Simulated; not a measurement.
Wanted: the native input for a run.

* Task: density of states
* Functional: PBEsol
* Potentials or basis: all-electron LAPW, scalar-relativistic
* Cutoff: 232 eV (chosen from the basis error)
* Basis error allowed: 0.002 eV/atom
* k mesh: 6 × 6 × 7
* Occupations: fermi-dirac, width 0.05 eV
* Spin: no spin polarisation
* Hubbard terms: La f U = 2 eV

The system is LaN.

```
La N
1.0
     4.45848    0.00000    0.00000
     0.00000    4.45848    0.00000
     0.00000    0.00000    3.75611
La N
2 2
Direct
  0.00000 0.50000 0.73851
  0.50000 0.00000 0.26149
  0.00000 0.00000 0.00000
  0.50000 0.50000 0.00000
```

The cell comes from a database or a generator and needn't be the stable form of this composition.

One way to write it, as run:

input.yaml

```yaml
crystal:
  lattice:
    - [4.458485, 0.0, 0.0]
    - [0.0, 4.458485, 0.0]
    - [0.0, 0.0, 3.756109]
  atoms:
    - { symbol: La, position: [0.0, 0.5, 0.73851] }
    - { symbol: La, position: [0.5, 0.0, 0.26149] }
    - { symbol: "N", position: [0.0, 0.0, 0.0] }
    - { symbol: "N", position: [0.5, 0.5, 0.0] }
kpoints:
  mp_grid: { grid: [6, 6, 7] }
scf:
  occupations: { method: fermi_dirac, width: 0.05 }
hamiltonian:
  xc: pbesol
  pseudopotentials: { kind: all_electron, lapw: { basis_error: 0.002 } }
  hubbard:
    sites: [{ species: La, l: f, u_eff: 2 }]
    double_counting: fll
    projectors: ortho-atomic
output:
  forces: true
  stress: true
  eigenvalues: true
  dos: { projected: false, de: 0.1, e_range: [-20, 10] }
  hubbard: {}
```

Potentials or basis: all-electron LAPW, scalar-relativistic.

Launch:

```console
$ dft run input.yaml --threads 4 --pin off --max-ram 12288MiB --backend cpu --events-out ev --progress --plain --runs-dir out
```

Results of the run:

- Pressure: -3.0 GPa
- Largest force: 0.129 eV/Å
- Band gap on the k mesh: 1.49 eV, indirect (least direct gap 1.74 eV)

Caveat: U is the effective U less J, on atomic orbitals that reach past the spheres; spin-orbit coupling is left out, which moves the levels of the heavy elements; an odd mesh through Γ misses points on the zone boundary, where band edges often lie; the density of states is complete only up to the lowest level of the last band computed.

It took 15 s on 4 threads of Intel(R) Xeon(R) Platinum 8259CL CPU @ 2.50GHz (Skylake/Cascade Lake), on a shared host, peak memory 0.56 GiB.
